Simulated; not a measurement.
# Ca3SnO: all-electron results

```xyz
5
Lattice="4.8340 0.0000 0.0000 0.0000 4.8340 0.0000 0.0000 0.0000 4.8340" Properties=species:S:1:pos:R:3 pbc="T T T"
Ca    0.0000    2.4170    2.4170
Ca    2.4170    0.0000    2.4170
Ca    2.4170    2.4170    0.0000
Sn    0.0000    0.0000    0.0000
O     2.4170    2.4170    2.4170
```

Atom numbers follow the list: Ca1, Ca2, Ca3, Sn4, O5.

The cell is COD entry 1525461, as deposited and not checked against the literature; nothing was relaxed.

No spin–orbit coupling, which matters for the heavy atoms here.

Levels of theory: DFT, PBE, all-electron LAPW, scalar-relativistic; DFT, PBE, PAW with the program's default frozen-core files, scalar-relativistic.

For LAPW: a Γ-centred 5×5×5 k mesh, Fermi–Dirac smearing of 0.02 eV, basis error target 1 meV/atom, no spin polarisation. PAW takes a cutoff of 420 eV at this cell. The runs share mesh, smearing and spin set-up. Values come from LAPW unless marked.

```json
{
 "Bader charges (from the PAW run)": "Ca1 +1.30, Sn4 -2.38, O5 -1.53 e",
 "Band gap": "none at this level of theory (metallic, semimetallic, or a small gap that the functional closes)",
 "Density of states at the Fermi level (0.2 eV bin)": "0.01 states/eV per cell",
 "Volume per atom": "22.59 Å³"
}
```

Task: Predict this quantity. Pressure at this cell.

Result: 0.31 GPa.

Task: Give the computed value. Löwdin charges (with 1.00 e of the cell spilling out of the atomic basis, so their sizes and signs hang on that basis).

Result: Ca1 1.52, Sn4 -2.20, O5 -1.35 e.

Time and hardware: of two timed runs behind this (inputs of 5 atoms), the shorter took 17 s of wall time and the longer 27 s, on 2 threads (processor not recorded). The program was a development build.
